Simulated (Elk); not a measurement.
Crystal: BaTe.

```xyz
2
Lattice="0.0000 3.4100 3.4100 3.4100 0.0000 3.4100 3.4100 3.4100 0.0000" Properties=species:S:1:pos:R:3 pbc="T T T"
Ba    0.0000    0.0000    0.0000
Te    3.4100    3.4100    3.4100
```

Base run:

| Property | Result |
| --- | --- |
| Program | Elk 11.2.3 (patched build) |
| Functional | TB-mBJ |
| Potentials or basis | APW+lo |
| rgkmax | 8 |
| k mesh | 7 × 7 × 7 |
| Occupations | fermi-dirac, width 0.05 eV |
| Spin | no spin polarisation |

Its results: band gap on the k mesh 2.11 eV, indirect (least direct gap 2.42 eV).

Question: The run is repeated on the same cell with these changes: functional from TB-mBJ to PBEsol. What comes out?

Answer: Band gap on the k mesh 1.39 eV, indirect (least direct gap 1.74 eV).

Caveats: spin-orbit coupling is left out, which moves the levels of the heavy elements; some core charge leaks from the spheres; this is a model potential without an energy functional, so only levels have meaning (some runs).

A k mesh can miss the band edges.

Wall times with 2 atoms in the input: PBEsol band structure, 9.2 s; TB-mBJ band structure, 63 s. They ran on 4 threads of Arm Neoverse V2. Launch command: `OMP_NUM_THREADS=4 elk`. Each time covers all that its run computed. The hosts were shared with other jobs.
